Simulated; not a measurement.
# HF: a listed cell, distorted in several ways, part 2 of 2

A set of self-consistent runs on HF under further strains and shifts, other functionals, to map its energy surface near the listed cell.

DFT PBEsol, scalar-relativistic, plane waves, PAW. The steps go on from the part before.

## (11) Functional and cell changed: r2SCAN

The change: strain xx, yy, zz, yz, xz, xy = +2.3, +2.3, +2.3, +0.0, +0.0, +0.0 %.

The input, input.yaml:

```yaml
crystal:
  lattice:
    - [1.7067178298, -2.2827474981, 0.0]
    - [1.7067178298, 2.2827474981, 0.0]
    - [0.0, 0.0, 5.2987750304]
  atoms:
    - { symbol: H, position: [0.552231, 0.447769, 0.455764] }
    - { symbol: H, position: [0.447769, 0.552231, 0.955764] }
    - { symbol: F, position: [0.746914, 0.253086, 0.382236] }
    - { symbol: F, position: [0.253086, 0.746914, 0.882236] }
basis:
  ecutwfc: 500
kpoints:
  mp_grid: { grid: [8, 8, 6] }
hamiltonian:
  xc: r2scan
scf:
  occupations: { method: gaussian, width: 0.02 }
output:
  forces: true
  stress: true
  eigenvalues: true
  populations: true
```

On the command line:

```console
$ dft run input.yaml --threads 1 --pin off --max-ram 1331MiB --backend cpu --events-out ev --progress --plain --runs-dir out
```

Output, cut to the lines that bear on the results:

```text
Warning: RAYON_NUM_THREADS=1 ignored (pool sized by the plan → 1); use --threads N
[...]
Pseudopotentials: kind: paw
Pseudopotential: H, paw, valence charge 1, recommended cutoff 500 eV (meta_gga), H.paw
Pseudopotential: F, paw, valence charge 7, recommended cutoff 500 eV (meta_gga), F.paw
Functional definition: r2SCAN
[...]
Crystal: 4 atoms, lattice volume = 41.288 Å³
Basis set: ecut = 500 eV, 1033 PW (Γ), exchange–correlation on 96×96×160 points (64 copies of the dense FFT grid, shifted against one another)
Bands: 12, of which v1, the nominal top of the filled ones, is band 8 counted from 1 (7 counted from 0)
Symmetry: 4 space group operations
Space group: Cmc21 (ITA 36), of the structure as read, at distance tolerance 3.5e-5 Å
k-points: 84 of 384 (time reversal used)
[...]
SCF converged after 6 iterations
Free energy (F): -1651.812260 eV
[...]
E sigma→0 (E₀):  -1651.812260 eV
Fermi energy:    -1.032932 eV
[...]
--- Forces (eV/Å), atoms counted from 1 ---
  atom   1  H      0.00000000    -1.50382325    -0.72505195
  atom   2  H      0.00000000     1.50382325    -0.72505195
  atom   3  F      0.00000000     1.56646374     0.72504989
  atom   4  F      0.00000000    -1.56646374     0.72504989
[...]
--- Stress (GPa, compression-positive) ---
       -2.402257       0.000000       0.000000
        0.000000     -12.520033       0.000000
        0.000000       0.000000      -3.069440
  P = ⅓ Tr σ = -5.9972 GPa (-59.972 kbar)
--- Band table (eV; the first three rows and the last of 84) ---
  k-point 0: bands = ["-26.9139", "-26.7190", "-8.5069", "-8.1308", "-5.8689", "-4.9393", "-4.8950", "-4.7327", "2.6669", "6.6221", "9.8234", "15.5886"]
[...]
--- Löwdin populations: 4 sites ---
  site symbol       q [e]
     0      H      0.4937
     1      H      0.4937
     2      F      7.4533
     3      F      7.4533
  spilling = 0.006626 (of n_electrons = 16.000000)
```

Wall time 12 s (1 thread of an Arm CPU, shared host); peak memory 0.42 GiB.

Per atom:

| atom | Löwdin electrons |
| --- | --- |
| H1 | 0.49 |
| H2 | 0.49 |
| F3 | 7.45 |
| F4 | 7.45 |

## (12) Changed: ecutwfc 450 eV, mp_grid.grid [5, 5, 4], mixing.algorithm anderson, mixing.beta 0.05

input.yaml, as its differences from that of step 11:

```diff
@@ -11,5 +11,5 @@
 basis:
-  ecutwfc: 500
+  ecutwfc: "450 eV"
 kpoints:
-  mp_grid: { grid: [8, 8, 6] }
+  mp_grid: { grid: [5, 5, 4] }
 hamiltonian:
@@ -18,6 +18,6 @@
   occupations: { method: gaussian, width: 0.02 }
+  mixing: { algorithm: anderson, beta: 0.05 }
 output:
   forces: true
+  eigenvalues: true
   stress: true
-  eigenvalues: true
-  populations: true
```

On the command line:

```console
$ dft run input.yaml --threads 1 --pin off --max-ram 1331MiB --backend cpu --events-out ev --progress --plain --runs-dir out
```

Output:

```text
Warning: basis.ecutwfc = 450 eV is below the records' recommended 500 eV, and the density's cutoff is lower with it unless basis.ecutrho_ratio is high enough to keep the records' density cutoff: compare with a run at a higher cutoff
Warning: RAYON_NUM_THREADS=1 ignored (pool sized by the plan → 1); use --threads N
Engine: dft, aarch64-unknown-linux-gnu
Pseudopotentials: kind: paw
Pseudopotential: H, paw, valence charge 1, recommended cutoff 500 eV (meta_gga), H.paw
Pseudopotential: F, paw, valence charge 7, recommended cutoff 500 eV (meta_gga), F.paw
Functional definition: r2SCAN
  parameter k0 = 0.174
  parameter k1 = 0.065
  parameter a1 = 4.9479
  exchange = r2scan_x(k0 = k0, k1 = k1, a1 = a1)
  correlation = r2scan_c
Crystal: 4 atoms, lattice volume = 41.288 Å³
Basis set: ecut = 450 eV, 869 PW (Γ), exchange–correlation on 80×80×160 points (64 copies of the dense FFT grid, shifted against one another)
Bands: 12, of which v1, the nominal top of the filled ones, is band 8 counted from 1 (7 counted from 0)
Symmetry: 4 space group operations
Space group: Cmc21 (ITA 36), of the structure as read, at distance tolerance 3.5e-5 Å
k-points: 27 of 100 (time reversal used)
Non-local potential: H, projectors of the file, l = 0: 2, l = 1: 1
Non-local potential: F, projectors of the file, l = 0: 2, l = 1: 2, l = 2: 1
PAW form: soft (Blöchl's): semilocal exchange-correlation on the pseudo side does not see the compensation charge
PAW frozen core: F, regenerated for the run's functional (the file was generated under x = pbe(κ = 0.804, μ = 0.2195149727645171), c = pbe(β = 0.06672455060314922))
PAW one-centre angular grid: H, 302 points (default); XC on 160 Gauss nodes
PAW one-centre angular grid: F, 302 points (default); XC on 160 Gauss nodes
Initial density: superposition of atomic densities (neutral atoms: chi_scale 0, normalization atom), corrected by the library's trained network
Initial wavefunctions: pseudopotential atomic-orbital guess
Functional: x = r2scan, c = r2scan; τ floored in thin density (d = 2e-4 eV/Å³)
SCF iter   1: F=—  HF=-1651.841542 eV  |F-HF|=—  |Δ(HF+E_count)|=         —  Δρ=8.41e-3  dr2=2.48e-2  dr2_τ=1.37e-1  ethr=1.77e-3  ⟨swp⟩=6.0  Hψ=1941  notcnv=0
preconditioner: auto → none  [insulator: Δε(μ)=7.557 eV  Ē_g=20.994 eV  σ=0.020 eV  W_gap=1.00  n_scr=6 (ndim 8)  ℏωp=23.1 eV  f_vac=0.157  D(μ)=0.00/eV (n_scr^D=0)  ε∞_Penn≈2.2]
SCF iter   2: F=—  HF=-1651.813738 eV  |F-HF|=—  |Δ(HF+E_count)|=   2.78e-2  Δρ=6.86e-3  dr2=1.70e-2  dr2_τ=8.75e-4  ethr=1.55e-4  ⟨swp⟩=4.0  Hψ=919  notcnv=0  κ⁻¹=1.0e0(r=1)
SCF iter   3: F=—  HF=-1651.810717 eV  |F-HF|=—  |Δ(HF+E_count)|=   3.02e-3  Δρ=4.65e-3  dr2=7.70e-3  dr2_τ=4.69e-4  ethr=1.06e-4  ⟨swp⟩=2.0  Hψ=432  notcnv=0  κ⁻¹=1.5e-2(r=2)
SCF iter   4: F=—  HF=-1651.808579 eV  |F-HF|=—  |Δ(HF+E_count)|=   2.14e-3  Δρ=2.80e-3  dr2=9.84e-4  dr2_τ=2.78e-4  ethr=4.81e-5  ⟨swp⟩=2.9  Hψ=622  notcnv=0  κ⁻¹=4.8e-4(r=3)
SCF iter   5: F=—  HF=-1651.808510 eV  |F-HF|=—  |Δ(HF+E_count)|=   6.94e-5  Δρ=2.72e-3  dr2=8.24e-4  dr2_τ=2.47e-4  ethr=6.15e-6  ⟨swp⟩=1.0  Hψ=324  notcnv=0  κ⁻¹=2.5e-5(r=4)
SCF iter   6: F=—  HF=-1651.807450 eV  |F-HF|=—  |Δ(HF+E_count)|=   1.06e-3  Δρ=3.93e-4  dr2=1.76e-5  dr2_τ=5.18e-6  ethr=5.15e-6  ⟨swp⟩=3.0  Hψ=646  notcnv=0  κ⁻¹=7.3e-7(r=5)
SCF iter   7: F=—  HF=-1651.807513 eV  |F-HF|=—  |Δ(HF+E_count)|=   6.36e-5  Δρ=1.28e-4  dr2=2.75e-6  dr2_τ=4.57e-7  ethr=1.10e-7  ⟨swp⟩=2.0  Hψ=540  notcnv=0  κ⁻¹=6.9e-7(r=6)
SCF iter   8: F=—  HF=-1651.807515 eV  |F-HF|=—  |Δ(HF+E_count)|=   1.18e-6  Δρ=1.20e-4  dr2=2.42e-6  dr2_τ=3.97e-7  ethr=1.72e-8  ⟨swp⟩=1.0  Hψ=324  notcnv=0  κ⁻¹=7.3e-8(r=7)
SCF iter   9: F=-1651.807519 eV  HF=-1651.807519 eV  |F-HF|=7.30e-8  |Δ(HF+E_count)|=   4.49e-6  Δρ=2.02e-5  dr2=5.62e-8  dr2_τ=1.09e-8  ethr=6.25e-10  ⟨swp⟩=3.5  Hψ=1554  notcnv=0
SCF 1 converged in 9 iterations: F = -1651.807519 eV  dr2 = 5.62e-8
SCF converged after 9 iterations
Stability not checked: this state was not tested for a lower state beside it, because the mixer in use, unlike msr1, does not test its closes by its own steps (another_mixer; see scf.mixing.algorithm and scf.lower_state_search)
Free energy (F): -1651.807519 eV
Harris-Foulkes:  -1651.807519 eV  (|F-HF|=7.30e-8)
Internal energy: -1651.807519 eV  (E = F + TS)
E sigma→0 (E₀):  -1651.807519 eV
Fermi energy:    -1.032269 eV
--- Per-component energies (eV) ---
  E_band       = -185.447756
  E_kinetic    = 438.435592
  E_local      = -1439.066499  (includes V_loc(G=0)·N_el)
  E_nonlocal   = 148.415403
  E_hartree    = 521.318459
  E_xc         = -173.798164
  E_vxc        = -255.620893  (∫ρ·V_xc dr)
  E_paw        = -406.902162  (= ΣΔE_a)
  E_vpaw       = -139.861061  (= ΣTr[D̂ρ^β])
  E_aug_tail   = 0.002508  (compensation charges beyond the density's cutoff)
  E_vtau       = 19.606864  (kinetic-family band-sum trace: ∫τ·v_τ [+ j·A + Jᵃ·Aᵃ] dr)
  E_ewald      = -740.149873
  E_core_change = -0.062783  (= ΣΔE_core)
  E_smearing   = -0.000000  (= −TS)
  E_closure    = 0.000000  (closes the sum)
  Σ components = -1651.807519   (vs F -1651.807519, Δ=0.00e0)
--- Forces (eV/Å), atoms counted from 1 ---
  atom   1  H      0.00000000    -1.49767970    -0.72234122
  atom   2  H      0.00000000     1.49767970    -0.72234122
  atom   3  F      0.00000000     1.56044618     0.72242749
  atom   4  F      0.00000000    -1.56044618     0.72242749
  max |Σ_I F_I| component: 1.73e-4 eV/Å
--- Stress (GPa, compression-positive) ---
       -2.395157       0.000000       0.000000
        0.000000     -12.470161       0.000000
        0.000000       0.000000      -3.053383
  P = ⅓ Tr σ = -5.9729 GPa (-59.729 kbar)
--- Band table (eV; the first three rows and the last of 27) ---
  k-point 0: bands = ["-26.9138", "-26.7188", "-8.5068", "-8.1307", "-5.8683", "-4.9385", "-4.8944", "-4.7320", "2.6674", "6.6232", "9.8244", "15.5901"]
  k-point 1: bands = ["-26.8859", "-26.7479", "-8.4379", "-8.1719", "-5.7702", "-5.0912", "-4.9088", "-4.7628", "3.1412", "5.7615", "10.8673", "14.8693"]
  k-point 2: bands = ["-26.8174", "-26.8174", "-8.2907", "-8.2907", "-5.4787", "-5.4787", "-4.8363", "-4.8363", "4.3263", "4.3263", "12.8918", "12.8918"]
  k-point 26: bands = ["-26.4370", "-26.4370", "-9.5265", "-9.5265", "-5.5014", "-5.5014", "-5.3322", "-5.3322", "7.8585", "7.8585", "11.5162", "11.5162"]
```

Run time: 4.3 s. Hardware: 1 thread of an Arm CPU, shared host; peak memory 0.32 GiB.

| run | ending | energy change | pressure (GPa) | gap (eV) | force (eV/Å) | cycles | time |
| --- | --- | --- | --- | --- | --- | --- | --- |
| step 11 | converged | 0 | -6.0 | 7.40 | 1.73 | 6 | 12 s |
| variant | converged | +1.2 meV/atom | -6.0 | 7.40 | 1.72 | 9 | 4.3 s |

Changing the cutoff, k-point mesh and mixing moves the energy by +1.2 meV/atom. More than one kind of setting changed, and this run alone doesn't tell their shares apart. The log warns that the cutoff is under what these potentials recommend, so the shift holds truncation error. Cost: 9 SCF cycles against 6, 4.3 s against 12 s.

## (13) All points side by side

The summary covers parts 1 to 2.

| step | case | energy (meV/atom) | pressure (GPa) | largest force (eV/Å) | gap on the mesh (eV) |
| --- | --- | --- | --- | --- | --- |
| 2 | functional and cell changed: LDA | n/a | -3.1 | 0.18 | 6.41 |
| 4 | a change within the space group | +0.0 | 0.2 | 0.21 | 6.70 |
| 7 | a change within a subgroup | +215.4 | -16.1 | 4.18 | 5.20 |
| 11 | functional and cell changed: r2SCAN | n/a | -6.0 | 1.73 | 7.40 |

Energies are counted from step 4, with the smearing taken to zero. Other atoms or functionals have another zero of energy (n/a). 

In words: Among the distorted cells of the listed formula and level the largest force, 4.18 eV/Å, comes in step 7, shared by 2 atoms. Among the distorted cells of the listed formula and level the gap runs from 5.20 eV to 6.70 eV.

The gaps are Kohn-Sham values of a semilocal functional, not quasiparticle or optical gaps. Such gaps usually fall short of the measured ones.
